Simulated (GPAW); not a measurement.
Crystal: MnRh.

```
Rh Mn
1.0
     3.04400    0.00000    0.00000
     0.00000    3.04400    0.00000
     0.00000    0.00000    3.04400
Rh Mn
1 1
Direct
  0.50000 0.50000 0.50000
  0.00000 0.00000 0.00000
```

Base run:

- Program: GPAW 26.7.0
- Functional: PBEsol
- Potentials or basis: PAW data sets generated in the run's folder for this functional
- Cutoff: 600 eV
- Basis: pw
- k mesh: 9 × 9 × 9
- Occupations: fermi-dirac, width 0.05 eV
- Spin: collinear spin, ferromagnetic start
- Starting moments: [0.6, 4.0] μB
- Hubbard terms: Mn d U = 4 eV

Its results: pressure 7.1 GPa; net moment 4.49 μB per cell; site moments Rh +0.10; Mn +4.18 μB.

Q: After a change of settings the same cell gave: pressure 3.3 GPa; net moment 4.30 μB per cell; site moments Rh +0.08; Mn +4.04 μB. Which change was it?
A. spin from collinear spin, ferromagnetic start to collinear spin, ferromagnetic start, spin-orbit coupling; hubbard terms from Mn d U = 4 eV to none
B. hubbard terms from Mn d U = 4 eV to Mn d U = 3 eV
C. hubbard terms from Mn d U = 4 eV to Mn d U = 2 eV

A: B.

Caveats: the U is typed as a test and isn't derived for this compound.

Not every run made on this cell is shown here.

Wall-clock times with 2 atoms in the input: PBEsol+U band structure (6 runs), 73 to 96 s each on one thread of Intel Xeon Platinum 8488C (Sapphire Rapids); PBEsol band structure, 99 s on one thread of Intel Xeon Platinum 8259CL (Skylake/Cascade Lake). This isn't a like-for-like benchmark. The hosts were shared with other jobs, which can slow a run.
